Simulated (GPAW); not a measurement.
# Te2Pd (P-3m1) in GPAW: single point with PBE

Aim: the single point of Te2Pd with PBE.

Everything below comes from runs of GPAW 26.7.0. Logs are shortened: lines on timing, memory, paths and dates and some standing lists are left out, and cuts for length are marked. The log counts tension as positive stress, the text compression.

### 1 Starting point

Symmetry: P-3m1, No. 164, trigonal system. Conventional cell: a = 4.028 Å, b = 4.028 Å, c = 5.118 Å, α = 90.00°, β = 90.00°, γ = 120.00°. Te (site symmetry 3m) has 3 Pd at 2.65 Å as nearest neighbours. Pd (site symmetry -3m) is surrounded by 6 Te at 2.65 Å.

### 2 Single point, PBE

The input, run.py:

```python
from ase import Atoms
from ase.dft.bandgap import bandgap
from ase.io import write
from ase.units import GPa
from gpaw import GPAW, PW

atoms = Atoms(['Te', 'Te', 'Pd'],
              cell=[[4.0279999094, 0.0, 0.0],
                    [-2.0139999547, 3.488350248, 0.0],
                    [0.0, 0.0, 5.11800006]],
              scaled_positions=[[0.3333333333, 0.6666666667, 0.25],
                                [0.6666666666, 0.3333333334, 0.75],
                                [0.0, 0.0, 0.0]],
              pbc=True)

calc = GPAW(mode=PW(600),
            xc='PBE',
            kpts={'size': (8, 8, 5), 'gamma': True},
            occupations={'name': 'fermi-dirac', 'width': 0.05},
            nbands=26,
            convergence={'density': 1e-05, 'energy': 1e-05},
            maxiter=150,
            txt='gpaw.txt')
atoms.calc = calc
energy = atoms.get_potential_energy()
forces = atoms.get_forces()
stress = atoms.get_stress()
calc.write('gs.gpw')
write('result.traj', atoms)
print(f'Energy: {energy:.6f} eV')
print('Forces (eV/A):')
print(forces.round(4))
print('Stress (GPa):', (stress / GPa).round(3))
print('Fermi level:', round(calc.get_fermi_level(), 4), 'eV')
print(f'Gap: {bandgap(calc)[0]:.4f} eV, direct: {bandgap(calc, direct=True)[0]:.4f} eV')
```

Potentials or basis: GPAW PAW data sets (gpaw-data 1.2.1), pw.

Run with:

```
> OMP_NUM_THREADS=1 python run.py
```

gpaw.txt:

```text
__  _  _
 | _ |_)|_||  |
 |__||  | ||/\| - 26.7.0

Input parameters:
  mode=PW(ecut=600.0),
  convergence={'density': 1e-05, 'energy': 1e-05},
  kpts=MonkhorstPack(size=(8, 8, 5), gamma=True),
  maxiter=150,
  nbands=26,
  occupations=Occupations(name='fermi-dirac', width=0.05),
  xc=XC(name='PBE')

Diagonalizing LCAO Hamiltonian
Converting LCAO to pw mode

             Te

         Te

       Pd

Atoms  # Å, Bohr magnetons
|   | symbol |         x |        y |        z |    initial magnetic moments |
|---|--------|-----------|----------|----------|-----------------------------|
| 0 |     Te | -0.000000 | 2.325567 | 1.279500 | ( 0.0000,  0.0000,  0.0000) |
| 1 |     Te |  2.014000 | 1.162783 | 3.838500 | ( 0.0000,  0.0000,  0.0000) |
| 2 |     Pd |  0.000000 | 0.000000 | 0.000000 | ( 0.0000,  0.0000,  0.0000) |

Unit cell  # Å
| periodic |         x |        y |        z |  lengths |     angles |
|----------|-----------|----------|----------|----------|------------|
|      yes |  4.028000 | 0.000000 | 0.000000 | 4.028000 |  90.000000 |
|      yes | -2.014000 | 3.488350 | 0.000000 | 4.028000 |  90.000000 |
|      yes |  0.000000 | 0.000000 | 5.118000 | 5.118000 | 120.000000 |

Number of symmetries: 12
Symmetry operations  # r_c * U_cc + t_c -> r_c
|    | kind |            matrix            |
|----|------|------------------------------|
|  0 |  σ   |  1, 1, 0,  0,-1, 0,  0, 0, 1 |
|  1 |  S6  |  1, 1, 0, -1, 0, 0,  0, 0,-1 |
|  2 |  E   |  1, 0, 0,  0, 1, 0,  0, 0, 1 |
|  3 |  C2  |  1, 0, 0, -1,-1, 0,  0, 0,-1 |
|  4 |  C2  |  0, 1, 0,  1, 0, 0,  0, 0,-1 |
|  5 |  C3  |  0, 1, 0, -1,-1, 0,  0, 0, 1 |
|  6 |  S6  |  0,-1, 0,  1, 1, 0,  0, 0,-1 |
|  7 |  σ   |  0,-1, 0, -1, 0, 0,  0, 0, 1 |
|  8 |  σ   | -1, 0, 0,  1, 1, 0,  0, 0, 1 |
|  9 |  i   | -1, 0, 0,  0,-1, 0,  0, 0,-1 |
| 10 |  C3  | -1,-1, 0,  1, 0, 0,  0, 0, 1 |
| 11 |  C2  | -1,-1, 0,  0, 1, 0,  0, 0,-1 |

BZ-sampling:
  Number of BZ points: 320
  Number of IBZ points: 40

  Monkhorst-Pack size: [8, 8, 5]
  Monkhorst-Pack shift: [0.0625, 0.0625, 0.0]

K-points  # in reciprocal-cell coordinates
|     |                                coordinates |     weight |
|-----|--------------------------------------------|------------|
|   0 | (  0.00000000,   0.00000000,   0.00000000) | 0.00312500 |
|   1 | (  0.00000000,   0.00000000,   0.20000000) | 0.00625000 |
|   2 | (  0.00000000,   0.00000000,   0.40000000) | 0.00625000 |
|   3 | (  0.12500000,   0.00000000,  -0.40000000) | 0.01875000 |
|   4 | (  0.12500000,   0.00000000,  -0.20000000) | 0.01875000 |
|   5 | (  0.12500000,   0.00000000,   0.00000000) | 0.01875000 |
|   6 | (  0.12500000,   0.00000000,   0.20000000) | 0.01875000 |
|   7 | (  0.12500000,   0.00000000,   0.40000000) | 0.01875000 |
|   8 | (  0.25000000,  -0.12500000,   0.00000000) | 0.01875000 |
|   9 | (  0.25000000,  -0.12500000,   0.20000000) | 0.03750000 |
| ... |                                            |            |
|  39 | (  0.50000000,   0.50000000,   0.40000000) | 0.01875000 |

Plane wave coefficients: 2420
Cutoff: 600.0 eV

Spin-components: 1 (collinear spins)
Bands:           26
Projectors:      16
Spin-degeneracy: 2
Datatype:        complex128

Parallelization:
  kpt:    1
  domain: 1
  band:   1

Density:
  Valence electrons: 28.0
  Components: 1
  Grid points: [24 24 30]
  Charge: 0.0  # |e|

Potential:
  Grid points: [24 24 30]

species:
  Te:
    name:    Tellurium
    Z:       52.0
    valence: 6
    core:    46
    charge:  0.0  # [|e|]
    compensation charges:
      type: gauss
      rc: 0.36  # [Å]
      lmax: 2
    cutoffs:
      filter: 2.09  # [Å]
      core: 3.17  # [Å]
    projectors
    | kind |    occ | energy [eV] | rcut [Å] |
    |------|--------|-------------|----------|
    |   5s |  2.000 |     -15.089 |    1.180 |
    |   5p |  4.000 |      -5.955 |    1.196 |
    |    s |        |      12.123 |    1.180 |
    |    p |        |      21.256 |    1.196 |
    |    d |        |       0.000 |    1.238 |

    Using partial waves for Te as LCAO basis

  Pd:
    name:    Palladium
    Z:       46.0
    valence: 16
    core:    30
    charge:  0.0  # [|e|]
    compensation charges:
      type: gauss
      rc: 0.38  # [Å]
      lmax: 2
    cutoffs:
      filter: 2.38  # [Å]
      core: 2.28  # [Å]
    projectors
    | kind |    occ | energy [eV] | rcut [Å] |
    |------|--------|-------------|----------|
    |   5s |  0.000 |      -3.315 |    1.228 |
    |   4p |  6.000 |     -51.209 |    1.360 |
    |   5p |  0.000 |      -0.314 |    1.360 |
    |   4d | 10.000 |      -4.047 |    1.228 |
    |    s |        |      23.896 |    1.228 |
    |    d |        |      23.165 |    1.228 |

    Using partial waves for Pd as LCAO basis

Reference energy: -506808.857586  # eV

eigensolver:
  PPCG
  Converge bands: occupied
  niter=2

density mixing:
  MSR1-Mixer
  Pratt-step length: 0.05
  Maximum mixing coefficient: 0.75
  Old densities: 10
  SVD Regularization: 0.005
  Good broyden scale: 1.0
  Trust region scale: 1.0
  Backstep threshold: 4.0
  History deletion threshold: 6.0
  Fourier metric: weight=20.0, sigma=0.015

occupation numbers:
  Fermi-Dirac:
    width: 0.0500  # eV

poisson solver:
  ecut: 4800.0  # eV

xc functional:
  name: PBE with 2 nearest neighbor stencil

convergence criteria:
- Maximum integral of absolute [dens]ity change: 1e-05 electrons / valence electron
- Maximum [total energy] change in last 3 cyles: 1e-05 eV / valence electron
- Maximum integral of absolute [eigenst]ate change: 4e-08 eV^2 / valence electron
maximum number of iterations: 150

SCF iterations
|iter     | |      energy | eigst |  dens |
|---------|-|-------------|-------|-------|
|iter:   1| |  -14.303863 | +0.41 |       |
|iter:   2| |  -12.616261 | -1.39 | -0.86 |
|iter:   3| |  -11.241419 | -1.02 | -1.01 |
|iter:   4| |  -11.198844 | -2.52 | -1.47 |
|iter:   5| |  -11.168488 | -2.75 | -1.64 |
|iter:   6| |  -11.166935 | -4.14 | -2.27 |
|iter:   7| |  -11.166862 | -4.97 | -2.82 |
|iter:   8| |  -11.166865c| -5.92 | -3.47 |
|iter:   9| |  -11.166865c| -7.00 | -4.07 |
|iter:  10| |  -11.166865c| -7.97c| -4.63 |
|iter:  11| |  -11.166865c| -8.19c| -5.33c|

Converged in 11 steps
Energy contributions relative to reference atoms: (reference = -506808.857586)

Energy contributions:
  Kinetic:          16.850229
  Coulomb:         -19.483771
  Zero:              0.082425
  External:          0.000000
  Xc:               -8.608224
  Entropy:          -0.015047
  Spinorbit:         0.000000
  ----------------------------
  Free energy:     -11.174389
  Extrapolated:    -11.166865

dipole moment: (-6.004517, -10.400128, -15.258747)  # |e|*Ang

Fermi level: 8.307
Eigenvalues  # (at kpt = [0.000, 0.000, 0.000])
| band index |      eig [eV] | occ [0-2] |
|------------|---------------|-----------|
|          0 |       -42.962 |     2.000 |
|        ... |               |           |
|          5 |         1.985 |     2.000 |
|          6 |         2.779 |     2.000 |
|          7 |         2.779 |     2.000 |
|          8 |         4.574 |     2.000 |
|          9 |         4.574 |     2.000 |
|         10 |         5.862 |     2.000 |
[... 8 lines left out ...]
|         19 |        14.619 |     0.000 |
|         20 |        17.879 |     0.000 |
|        ... |               |           |
|         25 |        19.036 |     0.000 |

No gap
No difference between direct/indirect transitions

Forces  # eV/Ang
|        x |        y |        z |
|----------|----------|----------|
|  0.00000 | -0.00000 |  0.96330 |  # Te   0
| -0.00000 | -0.00000 | -0.96330 |  # Te   1
|  0.00000 |  0.00000 |  0.00000 |  # Pd   2

Stress tensor  # eV/Ang^3
|         x |         y |         z |
|-----------|-----------|-----------|
| -0.046395 |  0.000000 |  0.000000 |
|  0.000000 | -0.046395 |  0.000000 |
|  0.000000 |  0.000000 | -0.036768 |

# Writing to gs.gpw (mode='')
```

Wall time 41 s (1 thread of Arm Neoverse V2, shared host); peak memory 0.21 GiB.

Results:

```yaml
Free_energy: -11.1744 eV
Pressure: 6.9 GPa
Largest_force: 0.963 eV/Å
Band_gap_on_the_k_mesh: none (metal or under the smearing width)
```

Forces on the atoms (eV/Å):
```
Te   0.000  0.000  0.963
Te   0.000  0.000 -0.963
Pd   0.000  0.000  0.000
```

Caveat: the density grid can change from cell to cell, which puts small steps into energies and stress. The run has no spin-orbit coupling, so splittings on Te are missing.
